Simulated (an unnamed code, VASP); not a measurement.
# Cross-check of Al16N15 between VASP and the unnamed code, part 2 of 2

One calculation is typed for both programs; each brings its own data sets. How far apart do they land? Of the first pair: The structure shown is the start of the unnamed-code relaxation below; VASP solves that cell, so the two are compared at the walk's first step.

VASP 6.6.1 and the unnamed code.

So far: Starting point; the unnamed code: relaxation, PBE.

## 3. VASP: single point, PBE, start cell, pair 1

Level of this step: PBE, spin-polarised from a ferromagnetic start; plane waves and PAW (Al, N) (VASP).

The same cell, functional, mesh and smearing now go to VASP, with its own data sets.

Lines of VASP's logs that name or quote its potential files are left out.

INCAR reads:

```
SYSTEM = Al16N15
PREC = Accurate
ENCUT = 520
EDIFF = 1E-06
NELM = 200
ISMEAR = -1
SIGMA = 0.02
LREAL = Auto
ALGO = Normal
GGA = PE
NBANDS = 84
ISPIN = 2
MAGMOM = -0 0 0 0 -0 0 0.02 0 0.02 0 0 0 0.02 0 0 0.02 0.02 0.03 0 0 0.02 0.03 -0 0.02 0 0 0 0.02 0 0.04 -0
LORBIT = 11
LWAVE = .FALSE.
LCHARG = .FALSE.
ISIF = 2
LASPH = .TRUE.
GGA_COMPAT = .FALSE.
KPAR = 4
```

POSCAR reads:

```
Al16N15
1.0
   -4.6695000000      2.6959370820      4.9810000000
   -4.6695000000      2.6959370820     -4.9810000000
   -3.1130000000     -5.3918741640      4.9810000000
Al N
16 15
Direct
    0.1666667078      0.1666666539      0.4999999460
    0.6666667030      0.6666666548      0.4999999517
    0.5416667021      0.2916666596      0.2499999574
    0.0416667021      0.7916666596      0.2499999574
    0.9166666964      0.4166666653      0.9999999688
    0.4166666973      0.9166666606      0.9999999631
    0.7916667059      0.0416666634      0.7499999574
    0.2916667059      0.5416666634      0.7499999574
    0.0833333424      0.5833332883      0.4999999460
    0.5833333414      0.0833332931      0.4999999517
    0.4583333367      0.7083332940      0.2499999574
    0.9583333367      0.2083332940      0.2499999574
    0.8333333310      0.8333332997      0.9999999688
    0.3333333357      0.3333332987      0.9999999631
    0.7083333405      0.4583332978      0.7499999574
    0.2083333405      0.9583332978      0.7499999574
    0.3566667021      0.9766666596      0.4999999574
    0.8566667030      0.4766666548      0.4999999517
    0.7316667021      0.1016666596      0.2499999574
    0.2316667021      0.6016666596      0.2499999574
    0.1066667021      0.2266666596      0.9999999574
    0.6066666973      0.7266666606      0.9999999631
    0.4816667059      0.3516666634      0.7499999574
    0.2733333414      0.3933332931      0.4999999517
    0.7733333367      0.8933332940      0.4999999574
    0.6483333358      0.5183332988      0.2499999631
    0.1483333414      0.0183332931      0.2499999517
    0.0233333358      0.6433332988      0.9999999631
    0.5233333367      0.1433332940      0.9999999574
    0.8983333405      0.2683332978      0.7499999574
    0.3983333405      0.7683332978      0.7499999574
```

KPOINTS reads:

```
Automatic mesh
0
Gamma
4 4 4
0 0 0
```

PAW data sets: Al and N (PBE family, release 64).

The run is started by

```bash
$ mpirun -np 4 vasp_std
```

Numbers of over 12 decimals in the logs are rounded to 6 here.

Output:

```text
[banner, memory and clock lines left out]
running    4 mpi-ranks, on    1 nodes
[...]
LDA part: xc-table for (Slater+PW92), standard interpolation
 POSCAR, INCAR and KPOINTS ok, starting setup
[...]
entering main loop
       N       E                     dE             d eps       ncg     rms          rms(c)
DAV:   1     0.515954522285E+03    0.51595E+03   -0.56592E+04  8064   0.131E+03
DAV:   2    -0.205278842280E+03   -0.72123E+03   -0.69487E+03 10132   0.263E+02
DAV:   3    -0.259728186669E+03   -0.54449E+02   -0.53975E+02  9632   0.768E+01
DAV:   4    -0.260552814769E+03   -0.82463E+00   -0.81972E+00  9744   0.102E+01
[...]
DAV:  16    -0.223832225411E+03   -0.10677E-04   -0.22591E-05  9248   0.121E-02    0.606E-03
DAV:  17    -0.223832226473E+03   -0.10618E-05   -0.25994E-06  7704   0.407E-03    0.348E-03
DAV:  18    -0.223832226645E+03   -0.17286E-06   -0.15941E-06  6136   0.338E-03
   1 F= -.22383223E+03 E0= -.22382977E+03  d E =-.491437E-02  mag=     0.9998
```

Hardware: 4 MPI ranks of Intel Xeon Platinum 8375C at 2.90GHz (Ice Lake), shared host.

From OUTCAR (step 3):

```text
  Total        6.2366788      5.8614835     10.0528251     -0.3249287     -0.0261180      0.0452376
  in kB       29.8791718     28.0816566     48.1618661     -1.5566939     -0.1251279      0.2167279
  external PRESSURE =      35.3742315 kB  Pullay stress =       0.0000000 kB

 POSITION                                       TOTAL-FORCE (eV/Angst)
 -----------------------------------------------------------------------------------
     -3.11300     -1.79729      2.49050         0.100610     -0.033481     -0.085849
     -7.78250      0.89865      2.49050        -0.055723     -0.006919     -0.066245
     -4.66950      0.89865      2.49050        -0.029956      0.097457     -0.099025
     -4.66950      0.89865     -2.49050        -0.099378     -0.022786     -0.099025
     -9.33900     -1.79729      7.47150         0.079300     -0.070390     -0.085849
     -9.33900     -1.79729      2.49050        -0.021869      0.051717     -0.066245
     -6.22600     -1.79729      7.47150         0.030237     -0.017457      0.314993
     -6.22600     -1.79729      2.49050         0.003495     -0.002018     -0.368662
     -4.66950     -0.89865      0.00000        -0.378236     -0.350169     -0.208722
     -4.66950     -0.89865      4.98100        -0.029315     -0.040593     -0.162718
     -6.22600      1.79729      0.00000        -0.050408     -0.173790     -0.067668
     -6.22600      1.79729      4.98100         0.125303      0.130550     -0.067668
    -10.89550     -0.89865      4.98100         0.114137      0.502647     -0.208722
     -6.22600     -3.59458      4.98100         0.020497      0.045684     -0.162718
[...]
-----------------------------------------------------------------------------------
    total drift:                                0.000431     -0.000074      0.000169

  FREE ENERGIE OF THE ION-ELECTRON SYSTEM (eV)
  ---------------------------------------------------
  free  energy   TOTEN  =      -223.8322266454 eV

  energy  without entropy=     -223.8273122803  energy(sigma->0) =     -223.82976946

 magnetization (x)
# of ion       s       p       d       tot
------------------------------------------
    1        0.000   0.001   0.000   0.001
    2        0.000   0.001   0.000   0.002
    3        0.000   0.001   0.000   0.001
    4        0.000   0.001   0.000   0.001
    5        0.000   0.001   0.000   0.001
    6        0.000   0.001   0.000   0.002
    7        0.012   0.020   0.000   0.033
    8       -0.000   0.000   0.000   0.000
    9        0.013   0.019   0.000   0.032
   10        0.005   0.003   0.000   0.008
   11        0.002   0.002   0.000   0.003
   12        0.002   0.002   0.000   0.003
   13        0.013   0.019   0.000   0.032
[...]
--------------------------------------------------
tot          0.133   0.168   0.000   0.301

[... 2 further parts left out ...]
```

The run ends at a pressure of 3.54 GPa, with forces up to 0.56 eV/Å.

## 4. Differences

Known differences besides the potentials themselves: VASP starts from the moments at which the unnamed code ended; the cutoff is 420 eV in the unnamed code and 520 eV in VASP (PREC = Accurate, projectors in real space). Total energies have different zeros and are not compared.

Forces on 7 of the 31 atoms, those with the largest forces and the largest differences (eV/Å; atoms numbered as in POSCAR):

```tsv
atom	unnamed code x, y, z	VASP x, y, z
Al7	0.032, -0.019, 0.324	0.030, -0.017, 0.315
Al8	0.005, -0.003, -0.372	0.003, -0.002, -0.369
Al9	-0.389, -0.355, -0.211	-0.378, -0.350, -0.209
Al13	0.113, 0.515, -0.211	0.114, 0.503, -0.209
Al15	-0.172, 0.099, -0.176	-0.169, 0.098, -0.177
Al16	0.392, -0.226, -0.218	0.384, -0.221, -0.216
N24	0.023, 0.032, 0.253	0.020, 0.030, 0.256
```

The forces differ by 3.0 meV/Å r.m.s., which is 2.2 % of the r.m.s. force of 0.139 eV/Å (both taken over all components). At the cell compared the moments add up to 1.06 μB in the unnamed code and 0.30 μB in VASP, so unlike magnetic states are compared.

## 5. The unnamed code: relaxation, PBE

This run makes the geometry at which the two programs are then compared.

The structure compared here is the end of the unnamed-code relaxation.

This is the run of step 2 again, met here at its other cell.

## 6. VASP: single point, PBE, relaxed atoms in a fixed cell, pair 2

The same cell, functional, mesh and smearing now go to VASP, with its own data sets.

INCAR is that of step 3.

POSCAR reads:

```
Al16N15
1.0
   -4.6695000000      2.6959370820      4.9810000000
   -4.6695000000      2.6959370820     -4.9810000000
   -3.1130000000     -5.3918741640      4.9810000000
Al N
16 15
Direct
    0.1686969448      0.1666506344      0.4986008934
    0.6622305292      0.6694628114      0.5009256109
    0.5459279581      0.2885625910      0.2461754330
    0.0421033911      0.7923871580      0.2538245670
    0.9172978382      0.4180497410      0.0013991066
    0.4131561401      0.9185372005      0.9990743891
    0.8017145471      0.0474535711      0.7500000000
    0.2896028553      0.5416626408      0.7500000000
    0.0720537247      0.5826271570      0.5151794918
    0.5871521030      0.0836544536      0.4978903382
    0.4549605366      0.7088665300      0.2530810676
    0.9580416042      0.2057854624      0.2469189324
    0.8372332165      0.8174476652      0.9848205082
    0.3350424412      0.3357641154      0.0021096618
    0.7069139737      0.4629568132      0.7500000000
    0.1996537808      0.9672143623      0.7500000000
    0.3612909476      0.9770382734      0.4982004271
    0.8508250552      0.4735167898      0.4964395750
    0.7386142035      0.0907381709      0.2382625312
    0.2268767347      0.6024756397      0.2617374688
    0.1094913747      0.2288378463      0.0017995729
    0.5972646302      0.7270772148      0.0035604250
    0.4827871888      0.3518240947      0.7500000000
    0.2796592674      0.3887327323      0.4963166655
    0.7757347888      0.8939839773      0.5045871937
    0.6491763740      0.5176818361      0.2489179234
    0.1480942974      0.0187639127      0.2510820766
    0.0259759329      0.6424160668      0.0036833345
    0.5303219825      0.1393967836      0.9954128063
    0.9005704425      0.2771762090      0.7500000000
    0.3898685279      0.7715908794      0.7500000000
```

KPOINTS is that of step 3.

The run is started by

```bash
$ mpirun -np 4 vasp_std
```

Output:

```text
[... set-up lines as in an earlier step ...]
 entering main loop
       N       E                     dE             d eps       ncg     rms          rms(c)
DAV:   1     0.514576177177E+03    0.51458E+03   -0.56573E+04  8064   0.131E+03
DAV:   2    -0.205174491558E+03   -0.71975E+03   -0.69305E+03 10112   0.263E+02
DAV:   3    -0.259613879871E+03   -0.54439E+02   -0.54014E+02  9624   0.769E+01
DAV:   4    -0.260431816017E+03   -0.81794E+00   -0.81417E+00  9744   0.102E+01
[...]
DAV:  14    -0.224040187057E+03   -0.20167E-04   -0.73621E-05  9432   0.306E-02    0.138E-02
DAV:  15    -0.224040188101E+03   -0.10440E-05   -0.76345E-06  9440   0.124E-02    0.801E-03
DAV:  16    -0.224040188464E+03   -0.36250E-06   -0.41105E-06  8248   0.719E-03
   1 F= -.22404019E+03 E0= -.22404019E+03  d E =-.370457E-05  mag=     1.0001
```

From OUTCAR (step 6):

```text
  Total        7.1745422      4.2643257      6.6257701     -2.5203214     -1.4506653      2.5126260
  in kB       34.3723619     20.4298675     31.7432611    -12.0745544     -6.9499614     12.0376864
  external PRESSURE =      28.8484968 kB  Pullay stress =       0.0000000 kB

 POSITION                                       TOTAL-FORCE (eV/Angst)
 -----------------------------------------------------------------------------------
     -3.11805     -1.78432      2.49372        -0.002634      0.006865      0.000839
     -7.77772      0.88923      2.45909        -0.001124      0.003020     -0.002338
     -4.66300      0.92239      2.50814        -0.003187     -0.012757      0.001473
     -4.68681      0.88114     -2.47286         0.009455      0.009138      0.001473
     -6.23976      3.59247      2.49372        -0.007262     -0.001152      0.000839
     -9.32846     -1.79672      2.45909        -0.003177     -0.000537     -0.002338
     -6.29994     -1.75460      7.49272         0.011377     -0.006568     -0.016077
     -6.21634     -1.80287      2.48024        -0.004397      0.002539     -0.003934
     -4.66079     -1.01280      0.02294        -0.003013      0.017401      0.000411
     -4.68226     -0.87611      4.98791         0.000897      0.001065     -0.001678
     -6.22233      1.77302     -0.00411         0.006407      0.000663      0.010238
     -6.20315      1.80625      4.97689         0.002629     -0.005881      0.010238
    -10.79228     -0.84911      5.00394        -0.016576     -0.006091      0.000411
     -3.13890      1.79708      0.00691        -0.000474     -0.001309     -0.001678
[...]
-----------------------------------------------------------------------------------
    total drift:                                0.004768     -0.002710      0.006089

  FREE ENERGIE OF THE ION-ELECTRON SYSTEM (eV)
  ---------------------------------------------------
  free  energy   TOTEN  =      -224.0401884638 eV

  energy  without entropy=     -224.0401847592  energy(sigma->0) =     -224.04018661

 magnetization (x)
# of ion       s       p       d       tot
------------------------------------------
    1       -0.000  -0.000   0.000  -0.001
    2       -0.000   0.000   0.000   0.000
    3        0.001   0.002   0.000   0.003
    4        0.001   0.002   0.000   0.003
    5       -0.000  -0.000   0.000  -0.001
    6       -0.000   0.000   0.000   0.000
    7        0.013   0.021   0.000   0.033
    8       -0.000  -0.000   0.000  -0.000
    9        0.015   0.024   0.000   0.039
   10        0.002   0.002   0.000   0.003
   11        0.002   0.002   0.000   0.004
   12        0.002   0.002   0.000   0.004
   13        0.015   0.024   0.000   0.039
[...]
--------------------------------------------------
tot          0.110   0.244   0.000   0.354

[... 2 parts as in an earlier step ...]
```

The run ends at a pressure of 2.88 GPa, with forces up to 0.021 eV/Å.

## 7. Side by side

The two programs side by side:

```tsv
quantity	unnamed code	VASP	difference
total moment (μB)	1.00	1.00	0.00
```

The largest component of a force difference here is 11 meV/Å.

## 8. What came out

| Quantity | Value |
| --- | --- |
| r.m.s. force difference (single point, PBE, start cell, pair 1) | 3.0 meV/Å |
| difference in total moment (single point, PBE, relaxed atoms in a fixed cell, pair 2) | -1.2e-4 μB |

What this shows: The r.m.s. force difference is 3.0 meV/Å (single point, PBE, start cell, pair 1), within the 12 meV/Å picked in this series as the mark of a large difference. The single point, PBE, start cell, pair 1 pair compares unlike magnetic states, so its differences don't measure the programs. Such differences can come from data sets, numerical settings and the points named under the comparisons, not from the functional's error against experiment.

[Lines on the potential files, build, host, timing and source positions are cut from VASP's logs without a mark.]

[Logs are printed without paths, hosts, clocks, repeated set-up lines and the standing remarks that a program may print on its own settings, such as how far it seeks lower states.]

[Hosts, paths, dates, database ids (printed as entryN), source tags and the programs' standing remarks are cut or masked in the printed files.]

[VASP runs that did not converge can be left out without a line of their own.]
